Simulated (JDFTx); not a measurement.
Crystal: Al2O3.

```
Al O
1.0
     3.01748    0.00000    0.00000
    -1.50874    2.61322    0.00000
     0.00000    0.00000    7.57464
Al O
2 3
Direct
  0.00000 0.00000 0.72205
  0.00000 0.00000 0.27795
  0.00000 0.00000 0.50000
  0.66667 0.33333 0.80055
  0.33333 0.66667 0.19945
```

Measurements of this composition are mostly on another form, of space group No. 167.

| Item | Value |
| --- | --- |
| Program | JDFTx 1.7.0 (patched build) |
| Task | single point |
| Functional | PBEsol |
| Potentials or basis | PseudoDojo-SR-PBEsol-0.4.1-standard with smoothed tails |
| Cutoff | 1143 eV |
| Density cutoff | 9143 eV |
| k mesh | 10 × 10 × 4 |
| Occupations | fermi-dirac, width 0.05 eV |
| Spin | no spin polarisation |

On this cell: pressure -4.0 GPa; largest force 0.211 eV/Å; band gap on the k mesh 2.18 eV, direct.

The same run follows on a disturbed copy (atoms moved at random, drawn with an rms of 0.05 Å):

```xyz
5
Lattice="3.0175 0.0000 0.0000 -1.5087 2.6132 0.0000 0.0000 0.0000 7.5746" Properties=species:S:1:pos:R:3 pbc="T T T"
Al    0.0032   -0.0005    5.4316
Al    0.0112    0.0254    2.1471
O     0.0096   -0.0160    3.7974
O     1.5753    0.8681    6.0711
O    -0.0134    1.7431    1.4867
```

Q: What does the disturbed cell give?

A: The energy moves by +25.7 meV/atom; pressure -2.0 GPa; largest force 2.314 eV/Å; band gap on the k mesh 2.86 eV, direct.

Forces in eV/Å, atoms in the order of the input:
```
Al   0.722 -0.108  2.196
Al  -0.236 -0.234 -1.833
O    0.023 -0.031 -0.660
O   -0.767  0.119 -0.756
O    0.257  0.255  1.053
```

Stress tensor (GPa, compression positive):
```
-6.76 -1.49 -2.01
-1.49 -6.47 -0.27
-2.01 -0.27  7.20
```

Caveats: the empty levels aren't tightly converged.

A k mesh can miss the band edges.

Of two timed runs behind this (PBEsol single point; inputs of 5 atoms), the shorter took 2.7 min of wall time and the longer 12 min, on one thread of Intel Xeon 6975P-C (Granite Rapids). Launch command: `jdftx -c 1 -i Al2O3.in -o Al2O3.out`. The hosts were shared with other jobs, which can slow a run.
